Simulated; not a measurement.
The system is ZnAg.

```
Ag Zn
1.0
     3.15600    0.00000    0.00000
     0.00000    3.15600    0.00000
     0.00000    0.00000    3.15600
Ag Zn
1 1
Direct
  0.00000 0.00000 0.00000
  0.50000 0.50000 0.50000
```

* Program: an electronic-structure code
* Task: relaxation of cell and atoms
* Functional: PBEsol
* Dispersion: D4
* Potentials or basis: built-in PAW
* Cutoff: 420 eV (not typed: the program's choice for these potentials)
* k mesh: 8 × 8 × 8
* Occupations: fermi-dirac, width 0.05 eV
* Spin: no spin polarisation

At the start: volume 15.72 Å³/atom.

Problem. Where does the relaxation end?

Solution. It ends after 5 steps and the volume is 14.84 Å³/atom (-5.6 %); space group Pm-3m (No. 221, to 0.05 Å).

The path:
```csv
step,energy change (eV),largest force (eV/Å),volume (Å³)
1,0.0000,0.0000,31.43
2,-0.0331,0.0000,29.19
3,-0.0361,0.0000,29.75
4,-0.0362,0.0000,29.69
5,-0.0353,0.0000,29.69
```

Final structure:
```cif
data_structure
_symmetry_space_group_name_H-M 'P 1'
_symmetry_Int_Tables_number 1
_cell_length_a 3.0964
_cell_length_b 3.0964
_cell_length_c 3.0964
_cell_angle_alpha 90.000
_cell_angle_beta 90.000
_cell_angle_gamma 90.000
_cell_volume 29.69
loop_
_atom_site_label
_atom_site_type_symbol
_atom_site_fract_x
_atom_site_fract_y
_atom_site_fract_z
_atom_site_occupancy
Ag1 Ag 0.00000 0.00000 0.00000 1
Zn1 Zn 0.50000 0.50000 0.50000 1
```

Caveat: the plane-wave basis is chosen anew once the cell has moved, so the energies of steps on either side of that aren't comparable; pairwise dispersion overbinds metals, which lowers pressure and volume; the PAW data sets come from PBE, with cores solved anew for the run's functional, which leaves a small shift of forces and pressure.

The PBEsol+D4 cell relaxation behind this (2 atoms in its input) needed 4.8 s (wall time) on 2 threads of Arm Neoverse V2, with a peak memory of 0.32 GiB. The command was `dft run input.yaml --threads 2 --pin off --max-ram 5632MiB --backend cpu --events-out ev --progress --plain --runs-dir out`. The host was shared, and the program was a development build.
